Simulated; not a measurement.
SrC2 under changes of volume

One of the cells (19.089 Å³/atom); the others are scaled copies at fixed shape and fractional positions:

```
Sr C
1.0
    -2.05715    2.05715    3.38300
     2.05715   -2.05715    3.38300
     2.05715    2.05715   -3.38300
Sr C
1 2
Cartesian
  0.0000 0.0000 0.0000
  0.0000 0.0000 3.9784
  0.0000 0.0000 2.7876
```

| Quantity | Value |
| --- | --- |
| Program | unnamed code |
| Functional | LDA |
| Potentials or basis | all-electron LAPW, scalar-relativistic |
| Cutoff | 692 eV (chosen from the basis error) |
| Basis error allowed | 0.002 eV/atom |
| k mesh | 9 × 9 × 9 |
| Occupations | fermi-dirac, width 0.05 eV |
| Spin | no spin polarisation |

```csv
volume (Å³/atom),energy over the lowest point (meV/atom),pressure (GPa),gap on the mesh (eV),largest force (eV/Å)
17.943,42.57,8.6,1.72,8.666
18.325,24.71,6.4,1.75,7.724
18.707,11.97,4.3,1.79,6.836
19.089,?,?,?,?
19.470,0.02,0.8,1.84,5.203
19.852,0.00,-0.7,1.87,4.453
20.234,3.48,-2.1,1.89,3.744
```

Problem. What does the run at 19.089 Å³/atom give?

Solution. Energy over the lowest point 3.88 meV/atom; pressure 2.5 GPa; gap on the mesh 1.82 eV; largest force 5.996 eV/Å.

Worked out: A Birch-Murnaghan fit of order 3 (a polynomial in V^(-2/3)) to the other rows has its minimum at 19.66 Å³/atom with B0 = V·E''(V) = 79 GPa and B' = 3.8 at fixed shape and positions, which overstates the stiffness. It gives 3.88 meV/atom at 19.089 Å³/atom, against the run's 3.88, and -dE/dV = 2.5 GPa, against 2.5. A straight line through the other rows of the gap, of slope 1.43 eV per unit of ln V, gives 1.81 eV, against the run's 1.82.

Energies are extrapolated to zero smearing.

Caveats: an odd mesh through Γ misses points on the zone boundary, where band edges often lie; forces of over 1 eV/Å show positions far from the minimum, so gaps and moduli don't describe the material at rest. Spin-orbit coupling on Sr is left out.

Time and hardware: 7 timed runs behind this (LDA single point; inputs of 3 atoms) needed 48 to 54 s of wall time each (median 52 s), on 2 threads of Arm Neoverse V1. Launch command: `dft run input.yaml --threads 2 --pin off --max-ram 6144MiB --backend cpu --events-out ev --progress --plain --runs-dir out`. The hosts were shared with other jobs. The program was a development build.
